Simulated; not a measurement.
## 35Cl quadrupole couplings across 6 crystals

Level of theory: DFT, PBE, plane waves and PAW, scalar-relativistic, 420 eV cutoff. Q = -81.12 mb (Pyykkö 2018), I = 3/2. The cells come from the COD and the Materials Project (computed, not necessarily observed phases), with the atoms as given or relaxed (PBE, cell held). Calculated pressures reach 2 GPa in size and forces 0.3 eV/Å in them. Spin–orbit coupling is left out. At most two sites a crystal are listed; metals, magnetic cells and gradients under 0.03 × 10²¹ V/m² (0.12 where the gap is under 1 eV) that symmetry doesn't force to zero are left out, and those under about 0.1 are uncertain even in sign.

| crystal | space group | first shell of Cl | C_Q (MHz) | η |
| --- | --- | --- | --- | --- |
| Cl | Cmce | 1 Cl at 2.02 Å | ? | ? |
| K2SnH2Cl4O | Pnma | 1 H at 2.28 Å; also 1 Sn at 3.10 Å, 4 K at 3.14–3.20 Å | -8.04 | 0.18 |
| K2SnH2Cl4O | Pnma | 1 Sn at 2.62 Å; also 1 H at 2.60 Å, 2 K at 3.22–3.23 Å, 1 Sn at 3.25 Å | -16.5 | 0.29 |
| K2TiCl6 | Fm-3m | 1 Ti at 2.35 Å | -13.9 | 0.00 |
| K2ZnCl4 | Pnma | 1 Zn at 2.29 Å; also 2 K at 3.13–3.20 Å | -20.3 | 0.07 |
| K2ZnCl4 | Pnma | 1 Zn at 2.25 Å; also 2 K at 3.17–3.28 Å | -24.1 | 0.01 |
| SnH8N2Cl6 | Fm-3m | 1 Sn at 2.45 Å | ? | ? |
| Li6PS5Cl | F-43m | 12 Li at 3.64 Å | 0 | – |

**Question.** Estimate the withheld values.

**Answer.** Cl (1 Cl at 2.02 Å): C_Q = -107 MHz, η = 0.06; SnH8N2Cl6 (1 Sn at 2.45 Å): C_Q = -32.7 MHz, η = 0.00.

Timing: 6 timed runs behind this (inputs of 4 to 40 atoms) took 11 s to 9.4 min of wall time each (median 21 s), on one thread of Arm Neoverse V1 or Arm Neoverse V2. Launch command of the longest: `dft run input.yaml --threads 1 --pin off --max-ram 3072MiB --backend cpu --events-out ev --progress --plain --runs-dir out`. The hosts were shared, and the program was a development build.
